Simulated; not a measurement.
## In2O3 (R-3c), a vibration from a frozen displacement

Method: DFT r2SCAN, scalar-relativistic, plane waves, PAW. Cutoff 500 eV, Γ-centred 6×6×6 k-points, Gaussian smearing of 0.05 eV. No spin polarisation. Energies are free energies at this smearing, counted from the undisturbed cell; pressure is positive in compression.

The undisturbed cell (relaxed at this level; this form isn't the usual structure):

```
In O
1.0
     2.75394    1.58999    4.85342
    -2.75394    1.58999    4.85342
     0.00000   -3.17997    4.85342
In O
4 6
Direct
  0.35707 0.35707 0.35707
  0.14293 0.14293 0.14293
  0.64293 0.64293 0.64293
  0.85707 0.85707 0.85707
  0.54657 0.95343 0.25000
  0.25000 0.54657 0.95343
  0.95343 0.25000 0.54657
  0.45343 0.04657 0.75000
  0.75000 0.45343 0.04657
  0.04657 0.75000 0.45343
```

Every O atom is moved by x along the Cartesian unit vector (-0.866, 0.500, 0.000); the cell and all other atoms stay fixed. The cell's volume is 127.51 Å³; the moved atoms weigh 95.994 u together and the others 459.272 u. Some rows repeat others by symmetry and weren't run.

| x (Å) | ΔE (meV/cell) | total force on the moved atoms along the move (eV/Å) | pressure (GPa) |
| --- | --- | --- | --- |
| -0.5000 | 6407.97 | 29.6218 | 27.2671 |
| -0.4375 | 4722.06 | 24.4108 | 20.6055 |
| -0.3750 | 3345.97 | 19.7091 | 14.9523 |
| -0.3125 | 2247.94 | 15.5093 | 10.2685 |
| -0.2500 | 1397.59 | 11.7748 | 6.5105 |
| -0.1875 | 767.63 | 8.4454 | 3.6371 |
| -0.1250 | 335.15 | 5.4402 | 1.6130 |
| -0.0625 | 82.87 | 2.6616 | 0.4104 |
| 0.0000 | 0.00 | 0.0000 | 0.0116 |
| 0.0625 | 82.87 | -2.6616 | 0.4104 |
| 0.1250 | 335.15 | -5.4402 | 1.6130 |
| 0.1875 | 767.63 | -8.4454 | 3.6371 |
| 0.2500 | 1397.59 | -11.7748 | 6.5105 |
| 0.3125 | 2247.94 | -15.5093 | 10.2685 |
| 0.3750 | 3345.97 | -19.7091 | 14.9523 |
| 0.4375 | 4722.06 | -24.4108 | 20.6055 |
| 0.5000 | 6407.97 | -29.6218 | 27.2671 |

Task: What frequency belongs to this motion?

Result: The force constant is k = −dF/dx = 42.585 eV/Å², from the parabola through x = -0.0625, 0 and 0.0625. In every cell the moved atoms swing against the rest, so the mass is μ = m₁m₂/(m₁ + m₂) = 79.399 u, and ν̃ = 521.5 cm⁻¹ × √(|k|/μ) = 382 cm⁻¹. The pattern needn't be a normal mode: ν̃² is then a weighted mean of the squared nonzero frequencies at the zone centre of this cell, taken without macroscopic field, so it lies between the lowest and the highest of them.

Task: How far does the harmonic law reach?

Result: At x = -0.500 Å, kx²/2 = 5323.18 meV against the computed 6407.97 meV (+20.4 %): the well stiffens in this direction at large amplitude.

Task: The pressure changes with x². What does that say about the frequency under compression?

Result: With E = k(V)x²/2, k ∝ V^(−2γ) and x scaling with the cell as V^(1/3), P − P0 = −∂E/∂V = (2γ − 2/3) ΔE/V. At x = 0.1250 Å, V(P − P0) = 127.51 × 1.60133 / 160.2 eV = 1274.43 meV and ΔE = 335.15 meV, so γ = 1/3 + V(P − P0)/(2ΔE) = 2.23. This is the Grüneisen parameter of the motion under uniform scaling of the cell: shrinking the cell evenly by 1 % in volume raises the frequency by about 2.23 %.

Cost: 9 runs of about 7.8 core-minutes in all, on Intel Xeon Platinum 8488C (Sapphire Rapids) (shared hosts).